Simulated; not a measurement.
# SCF questions for Ni

System: Ni, an experimental structure (space group Fm-3m); the cell holds 1 atom. Source: COD entry 9012964; the sample's temperature and pressure aren't taken into account, and it need not be the stable phase.

```
Ni
1.0
     0.00000    1.75850    1.75850
     1.75850    0.00000    1.75850
     1.75850    1.75850    0.00000
Ni
1
Direct
  0.00000 0.00000 0.00000
```

Atoms are numbered from 1 in the order listed.

These are results of an electronic-structure code, DFT, r2SCAN, PAW, plane waves, scalar-relativistic, not measurements.

* Plane-wave cutoff: 500 eV
* k-point mesh: 14×14×14 (Γ-centred)
* Occupations: Fermi–Dirac smearing, 0.1 eV
* Spin: collinear, starting moments Ni1 2.00 μB

Moments by site are taken inside atomic spheres; the rest lies between them.

The starting density is a sum of atomic densities. β is the mixing step of the charge; the magnetisation has a step of its own, which the program sets unless it is named.

r2SCAN tends to overstate moments and magnetic energies in itinerant metals. With one magnetic atom in the cell its copies can only be parallel; orders in a larger cell may lie lower. Only one magnetic start was run, with no search, so the state need not be the lowest.

Default run: converged in 14 iterations, spin-polarised, site moments Ni1 0.82 μB, total 0.75 μB per cell, no gap on the k-mesh. The search for lower states is off, and runs that name a mixer don't switch to direct minimisation.

What happens with Gaussian smearing, width 0.15 eV (limit 50 iterations)?

Converged in 13 iterations: free energy shifted by +13.8 meV/atom, zero-width estimate shifted by +0.5 meV/atom, pressure -6.5 GPa against -6.4.

What happens with Methfessel–Paxton smearing, width 1.2 eV (limit 50 iterations)?

Converged in 16 iterations: free energy shifted by +28.3 meV/atom, zero-width estimate shifted by -0.8 meV/atom, so these numbers say nothing of the material, pressure -7.0 GPa against -6.4, moments Ni1 0.90 μB against Ni1 0.82.

Outcome with density-residual threshold 1e-2 eV?

Converged in 7 iterations: a free energy 0.1 meV/atom higher, the program's other tests kept it going past the loose threshold.

What happens with linear mixing, β 0.7, Kerker (limit 50 iterations)?

Not converged after 50 iterations. The run falls into a cycle of 2 steps and the residual stays around 9e+01 eV: the energy estimate swings by 3.2 eV, as each step overshoots and the next one undoes it.

Outcome with Broyden, β 1.0, history 8, no preconditioner (limit 50 iterations)?

Converged in 13 iterations: the same free energy.

Rank these settings by the iterations they needed, fewest first.
A. Anderson, β 1.0, backtracking line search
B. Broyden, β 0.7, preconditioner Kerker scaled by the density of states
C. Broyden, β 1.0, history 8, no preconditioner

C (13), A (14), B (19).

Timing: 8 timed runs behind this (1 unconverged or failed) lasted 3 to 20 s of wall time each (median 4.7 s), on 2 threads of Arm Neoverse V1. Launch command: `dft run input.yaml --threads 2 --pin off --max-ram 5120MiB --backend cpu --events-out ev --progress --plain --runs-dir out`. The hosts were shared, and the program was a development build.
